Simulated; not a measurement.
Relax this structure to zero stress and force, keeping its symmetry:

Space group I4/mmm (No. 139). a = 4.205 Å, b = 4.205 Å, c = 10.995 Å, α = 90.00°, β = 90.00°, γ = 90.00°
| atom | site | symmetry | x | y | z |
| --- | --- | --- | --- | --- | --- |
| Sr | 2a | 4/mmm | 0.0000 | 0.0000 | 0.0000 |
| Cu | 4d | -4m2 | 0.5000 | 0.0000 | 0.2500 |
| As | 4e | 4mm | 0.5000 | 0.5000 | 0.1292 |

Computed with an electronic-structure code, DFT PBE+D3(BJ), scalar-relativistic, plane waves, PAW.

Settings: cutoff 420 eV, Γ-centred mesh 12×12×12 on the computed 5-atom cell, Gaussian smearing of 0.10 eV; no spin polarisation.

Problem. What does it relax to?

Solution. The volume drops by 1.03 Å³/atom to 18.42 Å³/atom, and the energy falls by 12.3 meV/atom. Final structure:
```
Sr Cu As
1.0
    -2.06761    2.06761    5.38454
     2.06761   -2.06761    5.38454
     2.06761    2.06761   -5.38454
Sr Cu As
1 2 2
Cartesian
  0.0000 0.0000 0.0000
  2.0676 0.0000 2.6923
  0.0000 2.0676 2.6923
  0.0000 0.0000 6.7543
  0.0000 0.0000 4.0148
```

Course of the relaxation (steps run on the plane waves of an earlier cell, and the basis is chosen afresh near the end, so energy and pressure can step there; trial steps that raised the energy were taken back; energies are free energies):

```
step E − E_final (meV/atom) largest force component (eV/Å) P (GPa) V (Å³/atom)
   1                    12.3                           0.011    -3.67        19.44
   2                     0.7                           0.213     0.04        18.35
   3                    -0.2                           0.046    -0.21        18.45
   4                    -0.3                           0.001     0.00        18.42
   5                     0.0                           0.001     0.01        18.42
```

A run of the PBE+D3(BJ) cell relaxation behind this (5 atoms in its input) needed 1.8 min (wall time) on 2 threads of Arm Neoverse V2, with a peak memory of 0.79 GiB. Command: `dft run input.yaml --threads 2 --pin off --max-ram 5120MiB --backend cpu --events-out ev --progress --plain --runs-dir out`. The host was shared, so the time is rough. The program was a development build.
